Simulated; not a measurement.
# RbHSeO4, one structure, two calculations

Cell: a Materials Project structure (computed, not necessarily an observed phase), taken as it stands.

```xyz
21
Lattice="4.5929 0.0000 0.0000 0.0711 7.4995 0.0000 2.1789 3.7228 9.5971" Properties=species:S:1:pos:R:3 pbc="T T T"
Rb    0.0467    3.8177    0.0043
Rb    4.1035    3.0989    6.4298
Rb    2.7259    6.8448    3.1624
H     2.5240    0.9729    0.0731
H     2.1772    5.9068    6.5759
H     4.6369    2.1611    3.0325
Se    2.2915   11.2079    9.5692
Se    4.7022    6.9156    6.3805
Se    2.1186    3.1692    3.2154
O     3.4007    4.7159    8.9903
O     3.4143    1.0533    0.5984
O     6.2604   10.2989    8.3673
O     0.5854    6.5957    1.2538
O     3.5079    5.9004    5.8490
O     3.3047    2.1459    3.7504
O     5.3843    7.7259    5.1424
O     1.4446    3.9903    4.4509
O     5.8863    5.8590    7.0978
O     0.9266    2.1167    2.5065
O     4.2082    7.8660    7.6103
O     2.6186    4.1098    1.9804
```

Atom numbers follow the list; atoms alike are taken as one site, whose name carries the number of the first.

First run. The numbers come from a DFT calculation (PBE, plane waves and PAW, scalar-relativistic, 420 eV cutoff, Γ-centred 5×3×2 k-points, Fermi–Dirac smearing 0.02 eV).

```csv
site,atom,V_zz (10²¹ V/m²),η
Rb1,1,3.01,0.85
Rb2,2,2.48,0.85
Rb3,3,-2.25,0.72
H4,4,1.98,0.14
H5,5,2.18,0.15
Se7,7,8.33,0.45
Se8,8,8.42,0.47
Se9,9,8.50,0.47
O10,10,17.01,0.12
O12,12,17.46,0.11
O13,13,17.46,0.05
O14,14,16.92,0.10
O15,15,16.90,0.10
O16,16,17.59,0.07
```

Second run. The same atoms and settings, except that the functional is r2SCAN and the cutoff is 500 eV.

(1) Given the first result, estimate the second.

Results:

(1) 

| site | atom | V_zz | η | change of V_zz |
| --- | --- | --- | --- | --- |
| Rb1 | 1 | 3.22 | 0.90 | +0.21 |
| Rb2 | 2 | 2.53 | 0.92 | +0.05 |
| Rb3 | 3 | -2.39 | 0.64 | -0.14 |
| H4 | 4 | 1.86 | 0.15 | -0.12 |
| H5 | 5 | 2.06 | 0.17 | -0.12 |
| Se7 | 7 | 9.21 | 0.45 | +0.88 |
| Se8 | 8 | 9.33 | 0.46 | +0.91 |
| Se9 | 9 | 9.41 | 0.46 | +0.91 |
| O10 | 10 | 17.63 | 0.12 | +0.62 |
| O12 | 12 | 18.06 | 0.11 | +0.60 |
| O13 | 13 | 18.05 | 0.05 | +0.59 |
| O14 | 14 | 17.55 | 0.10 | +0.63 |
| O15 | 15 | 17.52 | 0.10 | +0.62 |
| O16 | 16 | 18.16 | 0.07 | +0.57 |

The largest change of V_zz is on Se8, from 8.42 to 9.33. In per cent, |V_zz| changes by +2 to +7 on Rb, -6 to -5 on H, +11 on Se, +3 to +4 on O (all sites that start above 0.5). The table leaves out 7 of the 21 sites, with |V_zz| up to 18.16; their tensors move by 0.60 at most along any direction. The statements above cover all sites.

The largest force is 0.4 eV/Å, so the atoms aren't at the calculated equilibrium and relaxing them would move these values. Without spin–orbit coupling (the program notes it for Rb) the gradients can shift by some per cent, and by up to a factor of two, as the program warns.

Cost: of two timed runs behind this (inputs of 21 atoms), the shorter needed 76 s of wall time and the longer 2.7 min, on one thread of Arm Neoverse V2. Launch command: `dft run input.yaml --threads 1 --pin off --max-ram 2560MiB --backend cpu --events-out ev --progress --plain --runs-dir out`. The hosts were shared, and the program was a development build.
